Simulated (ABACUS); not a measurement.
# Ag (Fm-3m) in ABACUS: a series of runs

The runs below take Ag through equation of state, with LDA-PW92.

All numbers are computed with ABACUS 3.10.1; they aren't measurements. Logs are shortened: lines on timing, memory, paths and dates and some standing lists are left out, and cuts for length are marked.

**1. The crystal as given**

The structure is cubic, space group Fm-3m (No. 225). Conventional cell: a = 4.085 Å, b = 4.085 Å, c = 4.085 Å, α = 90.00°, β = 90.00°, γ = 90.00°. Around Ag (site symmetry m-3m) lie 12 Ag at 2.89 Å.

**2. Equation of state, LDA-PW92, 16.03 Å³/atom (volume scaled by 0.94)**

Contents of INPUT:

```
INPUT_PARAMETERS
suffix              Ag
calculation         scf
basis_type          pw
pseudo_dir          ./
symmetry            1
dft_functional      LDA_X+LDA_C_PW
ecutwfc             87
pseudo_rcut         10
nspin               1
nbands              14
ks_solver           dav
smearing_method     fd
smearing_sigma      0.00367493
scf_thr             1e-08
scf_nmax            100
mixing_type         broyden
mixing_beta         0.7
cal_force           1
cal_stress          1
kpar                4
```

Contents of STRU:

```
ATOMIC_SPECIES
Ag 107.8682 Ag.upf

LATTICE_CONSTANT
5.3477574562

LATTICE_VECTORS
0.0000000000 0.7071067812 0.7071067812
0.7071067812 0.0000000000 0.7071067812
0.7071067812 0.7071067812 0.0000000000

ATOMIC_POSITIONS
Cartesian

Ag
0.0
1
0.0000000000 0.0000000000 0.0000000000 1 1 1
```

Contents of KPT:

```
K_POINTS
0
Gamma
9 9 9 0 0 0
```

Potentials or basis: PseudoDojo NC SR 0.4.1 LDA stringent, plane waves.

Command:

```
$ OMP_NUM_THREADS=1 mpirun -np 4 abacus > log
```

running log:

```text
ABACUS v3.10.1

               Atomic-orbital Based Ab-initio Computation at UStc

 ------------------------------------------------------------------------------------

 READING GENERAL INFORMATION
                           global_out_dir = OUT.Ag/
                           global_in_card = INPUT
                               pseudo_dir = ./
                              orbital_dir =
                                    DSIZE = 4
                                    GSIZE = 1

 READING UNITCELL INFORMATION
                                    ntype = 1
                  lattice constant (Bohr) = 5.34776
              lattice constant (Angstrom) = 2.82991

 READING ATOM TYPE 1
                               atom label = Ag
                      L=0, number of zeta = 1
                      L=1, number of zeta = 1
                      L=2, number of zeta = 1
             number of atom for this type = 1

                        TOTAL ATOM NUMBER = 1
CARTESIAN COORDINATES ( UNIT =       5.347757456200 Bohr ).
    atom                   x                   y                   z     mag                  vx                  vy                  vz
tauc_Ag1            0.0000000000        0.0000000000        0.0000000000  0.0000        0.0000000000        0.0000000000        0.0000000000

                          Volume (Bohr^3) = 108.143
                             Volume (A^3) = 16.0252

 Lattice vectors: (Cartesian coordinate: in unit of a_0)
                   +0           +0.707107           +0.707107
            +0.707107                  +0           +0.707107
            +0.707107           +0.707107                  +0
 Reciprocal vectors: (Cartesian coordinate: in unit of 2 pi/a_0)
            -0.707107           +0.707107           +0.707107
            +0.707107           -0.707107           +0.707107
            +0.707107           +0.707107           -0.707107
 The esolver type has been set to : ksdft_pw

                PAO radial cut off (Bohr) = 10

 Read in pseudopotential file is Ag.upf
                     pseudopotential type = NC
          exchange-correlation functional = SLAPWNOGXNOGC
                 nonlocal core correction = 1
                        valence electrons = 19
                                     lmax = 2
                           number of zeta = 4
                     number of projectors = 6
                           L of projector = 0
                           L of projector = 0
                           L of projector = 1
                           L of projector = 1
                           L of projector = 2
                           L of projector = 2
 XC functional updated to : LDA_X+LDA_C_PW
          exchange-correlation functional = LDA_X+LDA_C_PW
     initial pseudo atomic orbital number = 10

 SETUP THE ELECTRONS NUMBER
            electron number of element Ag = 19
      total electron number of element Ag = 19
            AUTOSET number of electrons:  = 19
                           occupied bands = 10
                                   NBANDS = 14
                                   NLOCAL = 9

%%%%%%%%%%%%%%%%%%%%%%%%%%%%%%%%%%%%%%%%%%%%%%%%%%%%%%%%%%%%%%%%%%%%%%%%%%%%%%%%%%%%%%%%%%%%%%%%%%%%%%%%%%
 Warning: the number of valence electrons in pseudopotential > 11 for Ag: [Kr] 4d10 5s1
 Pseudopotentials with additional electrons can yield (more) accurate outcomes, but may be less efficient.
 If you're confident that your chosen pseudopotential is appropriate, you can safely ignore this warning.
%%%%%%%%%%%%%%%%%%%%%%%%%%%%%%%%%%%%%%%%%%%%%%%%%%%%%%%%%%%%%%%%%%%%%%%%%%%%%%%%%%%%%%%%%%%%%%%%%%%%%%%%%%

 SETUP THE PLANE WAVE BASIS
 energy cutoff for charge/potential (unit:Ry) = 348
            fft grid for charge/potential = [ 32, 32, 32 ]
                        fft grid division = [ 1, 1, 1 ]
        big fft grid for charge/potential = [ 32, 32, 32 ]
                                     nbxx = 32768
                                     nrxx = 32768

 SETUP PLANE WAVES FOR CHARGE/POTENTIAL
                    number of plane waves = 11935
                         number of sticks = 685

 PARALLEL PW FOR CHARGE/POTENTIAL
     PROC   COLUMNS(POT)             PW
        1            685          11935
 --------------- sum -------------------
        1            685          11935
                            number of |g| = 170
                                  max |g| = 252
                                  min |g| = 0

----------- Double Check Mixing Parameters Begin ------------
mixing_type: broyden
mixing_beta: 0.7
mixing_gg0: 1
mixing_gg0_min: 0.1
mixing_ndim: 8
----------- Double Check Mixing Parameters End ------------

 LATTICE VECTORS: (CARTESIAN COORDINATE: IN UNIT OF A0)
                   +0           +0.707107           +0.707107
            +0.707107                  +0           +0.707107
            +0.707107           +0.707107                  +0
                       right hand lattice = 1
                                   NORM_A = 1
                                   NORM_B = 1
                                   NORM_C = 1
                           ALPHA (DEGREE) = 60
                           BETA  (DEGREE) = 60
                           GAMMA (DEGREE) = 60

 The lattice vectors have been changed (STRU_SIMPLE.cif)

(for optimal symmetric configuration:)
                             BRAVAIS TYPE = 3
                     BRAVAIS LATTICE NAME = 03. Cubic F (face-centered)
                                    ibrav = 3
                                    IBRAV = 3
                                  BRAVAIS = FACE CENTERED CUBIC
                       LATTICE CONSTANT A = 1.41421
Original cell was already a primitive cell.
                        ROTATION MATRICES = 48
              PURE POINT GROUP OPERATIONS = 48
                   SPACE GROUP OPERATIONS = 48
                              POINT GROUP = O_h
               POINT GROUP IN SPACE GROUP = O_h

 SETUP K-POINTS
                                    nspin = 1
                   Input type of k points = Monkhorst-Pack(Gamma)
                                   nkstot = 729
                       right hand lattice = 1
(for reciprocal lattice: )
                             BRAVAIS TYPE = 2
                     BRAVAIS LATTICE NAME = 02. Cubic I (body-centered)
                                    ibrav = 2
                       right hand lattice = 1
(for k-lattice: )
                             BRAVAIS TYPE = 2
                     BRAVAIS LATTICE NAME = 02. Cubic I (body-centered)
                                    ibrav = 2
                       right hand lattice = 1
                        ROTATION MATRICES = 48
                               nkstot_ibz = 35
K-POINTS REDUCTION ACCORDING TO SYMMETRY
     IBZ    DIRECT_X    DIRECT_Y    DIRECT_Z  WEIGHT  ibz2bz
       1  0.00000000  0.00000000  0.00000000  0.0014       0
       2  0.11111111  0.11111111  0.11111111  0.0110       1
       3  0.22222222  0.22222222  0.22222222  0.0110       2
       4  0.33333333  0.33333333  0.33333333  0.0110       3
       5  0.44444444  0.44444444  0.44444444  0.0110       4
       6  0.11111111  0.11111111  0.00000000  0.0082      10
[... 22 lines left out ...]
      29  0.44444444  0.33333333  0.11111111  0.0329     112
      30 -0.44444444  0.44444444  0.22222222  0.0658     113
[... 5 further k points ...]

                               nkstot now = 35
[... K-POINTS DIRECT COORDINATES: 35 rows ...]

           k-point number in this process = 9
       minimum distributed K point number = 8
[... stars of the k points ...]

[... K-POINTS CARTESIAN COORDINATES: 9 rows ...]

[... K-POINTS DIRECT COORDINATES: 9 rows ...]

 SETUP PLANE WAVES FOR WAVE FUNCTIONS
     energy cutoff for wavefunc (unit:Ry) = 87
              fft grid for wave functions = [ 32, 32, 32 ]
                    number of plane waves = 1807
                         number of sticks = 199

 PARALLEL PW FOR WAVE FUNCTIONS
     PROC   COLUMNS(POT)             PW
        1            199           1807
 --------------- sum -------------------
        1            199           1807

 SETUP NONLOCAL PSEUDOPOTENTIALS IN PLANE WAVE BASIS
 Ag non-local projectors:
 projector 1 L=0
 projector 2 L=0
 projector 3 L=1
 projector 4 L=1
 projector 5 L=2
 projector 6 L=2
      TOTAL NUMBER OF NONLOCAL PROJECTORS = 18

 Init Non-Local PseudoPotential table :
 Init Non-Local-Pseudopotential done.

                                     npwx = 1486

 Make real space PAO into reciprocal space.
       max mesh points in Pseudopotential = 1001
     dq(describe PAO in reciprocal space) = 0.01
                                    max q = 1124

 number of pseudo atomic orbitals for Ag is 4
WARNING: norm of atomic wavefunction # 4 of atomic type Ag is 0.999846, renormalized

 -------------------------------------------
 SELF-CONSISTENT
 -------------------------------------------
                                 init_chg = atomic

 PW ALGORITHM --------------- ION=   1  ELEC=   1--------------------------------
 Notice: Threshold on eigenvalues was too large.
 hsover_error=0.19 > DRHO=0.0735741
 Origin diag ethr = 0.01
 New diag ethr = 0.000387232

 Density error is 0.0741216687266
                          Error Threshold = 0.000387232229697
----------------------------------------------------------
     Energy           Rydberg                 eV
----------------------------------------------------------
 E_KohnSham     -309.9457541158      -4217.0283268817
 E_Harris       -313.7713497164      -4269.0782252944
 E_Fermi        1.4007684131         19.0584319959
----------------------------------------------------------
[... 63 lines left out ...]
 Density error is 6.0155050755e-11
                          Error Threshold = 6.06802429597e-11
----------------------------------------------------------
     Energy           Rydberg                 eV
----------------------------------------------------------
 E_KohnSham     -309.9752771257      -4217.4300080385
 E_KS(sigma->0) -309.9752479495      -4217.4296110765
 E_Harris       -309.9752929464      -4217.4302232903
 E_band         -15.7740274501       -214.6166537304
 E_one_elec     -113.0700419636      -1538.3968438036
 E_Hartree      68.0265029631        925.5480553119
 E_xc           -46.0815655980       -626.9718648936
 E_Ewald        -218.8501141749      -2977.6085607293
 E_entropy(-TS) -0.0000583523        -0.0007939240
 E_descf        0.0000000000         0.0000000000
 E_exx          0.0000000000         0.0000000000
 E_Fermi        1.3765449443         18.7288547958
----------------------------------------------------------

 charge density convergence is achieved
 final etot is -4217.430008 eV
 EFERMI = 18.728854796 eV

 STATE ENERGY(eV) AND OCCUPATIONS    NSPIN == 1
 1/9 kpoint (Cartesian) = 0.0000 0.0000 0.0000 (1459 pws)
       1       -73.4291     0.00274348
       2       -36.8687     0.00274348
       3       -36.8687     0.00274348
       4       -36.8687     0.00274348
       5        10.1532     0.00274348
       6        13.5006     0.00274348
       7        13.5006     0.00274348
       8        13.5006     0.00274348
       9        14.6803     0.00274348
      10        14.6803     0.00274348
      11        34.8414        0.00000
      12        38.6585        0.00000
      13        38.6585        0.00000
      14        38.6585        0.00000
[... 65 lines left out ...]
 6/9 kpoint (Cartesian) = 0.0000 0.0000 0.15713 (1451 pws)
       1       -73.4253      0.0164609
       2       -36.8929      0.0164609
       3       -36.8782      0.0164609
       4       -36.8782      0.0164609
       5        10.6848      0.0164609
       6        13.2781      0.0164609
       7        13.7089      0.0164609
       8        13.7089      0.0164609
       9        14.4660      0.0164609
      10        14.7765      0.0164609
      11        35.0879        0.00000
      12        37.1343        0.00000
      13        37.4505        0.00000
      14        37.4505        0.00000

[... levels at 3 further k points ...]

------------------------------------------------------------------------------------------
 TOTAL-FORCE (eV/Angstrom)
------------------------------------------------------------------------------------------
                       Ag1         0.0000000000         0.0000000000         0.0000000000
------------------------------------------------------------------------------------------

----------------------------------------------------------------
 TOTAL-STRESS (KBAR)
----------------------------------------------------------------
        -1.8935111563         0.0000000000         0.0000000000
        -0.0000000000        -1.8935111563         0.0000000000
        -0.0000000000         0.0000000000        -1.8935111563
----------------------------------------------------------------
 TOTAL-PRESSURE: -1.893511 KBAR

 --------------------------------------------
 !FINAL_ETOT_IS -4217.4300080385264664 eV
 --------------------------------------------
```

It took 1.4 s on 4 MPI ranks of AMD EPYC 9R45 (Zen 5), shared host; peak memory 0.36 GiB.

What came out:

```
Free energy            : -4217.4300 eV
Pressure               : -0.2 GPa
Band gap on the k mesh : none (metal or under the smearing width)
```

**3. Equation of state, LDA-PW92, 16.71 Å³/atom (volume scaled by 0.98)**

INPUT is that of step 2.

STRU, as its differences from that of step 2:

```diff
@@ -4,3 +4,3 @@
 LATTICE_CONSTANT
-5.3477574562
+5.4225609550
```

KPT is that of step 2.

Potentials or basis: PseudoDojo NC SR 0.4.1 LDA stringent, plane waves.

Command:

```
$ OMP_NUM_THREADS=1 mpirun -np 4 abacus > log
```

Run time: 2 s. Hardware: 4 MPI ranks of AMD EPYC 9R45 (Zen 5), shared host; peak memory 0.36 GiB.

It converged, with:

```
Free energy            : -4217.4177 eV
Pressure               : -5.4 GPa
Band gap on the k mesh : none (metal or under the smearing width)
```

**4. Equation of state, LDA-PW92, 17.39 Å³/atom (volume scaled by 1.02)**

INPUT is that of step 3.

STRU, as its differences from that of step 3:

```diff
@@ -4,3 +4,3 @@
 LATTICE_CONSTANT
-5.4225609550
+5.4953556944
```

KPT is that of step 3.

Command:

```
$ OMP_NUM_THREADS=1 mpirun -np 4 abacus > log
```

It took 2 s on 4 MPI ranks of AMD EPYC 9R45 (Zen 5), shared host; peak memory 0.36 GiB.

It converged, with:

* Free energy: -4217.3863 eV
* Pressure: -9.3 GPa
* Band gap on the k mesh: none (metal or under the smearing width)

**5. Equation of state, LDA-PW92, 18.07 Å³/atom (volume scaled by 1.06)**

INPUT is that of step 4.

STRU, as its differences from that of step 4:

```diff
@@ -4,3 +4,3 @@
 LATTICE_CONSTANT
-5.4953556944
+5.5662713313
```

KPT is that of step 4.

Command:

```
$ OMP_NUM_THREADS=1 mpirun -np 4 abacus > log
```

It took 2 s on 4 MPI ranks of AMD EPYC 9R45 (Zen 5), shared host; peak memory 0.36 GiB.

The run converged. Its results:

* Free energy: -4217.3405 eV
* Pressure: -12.2 GPa
* Band gap on the k mesh: none (metal or under the smearing width)

**6. Equation of state, LDA-PW92**

Potentials or basis: PseudoDojo NC SR 0.4.1 LDA stringent, plane waves.

No new run: the results of the series are fitted here.

Results:

| Quantity | Value |
| --- | --- |
| Equilibrium volume | 16.01 Å³/atom (rough: see the caveat) |
| Bulk modulus | 141 GPa (rough) |

Energy against volume, from the lowest point:
```csv
volume (Å³/atom),energy (meV/atom)
16.025,0.00
16.707,12.28
17.389,43.75
18.071,89.52
```

Caveat: the minimum lies near or beyond the end of the volumes run.
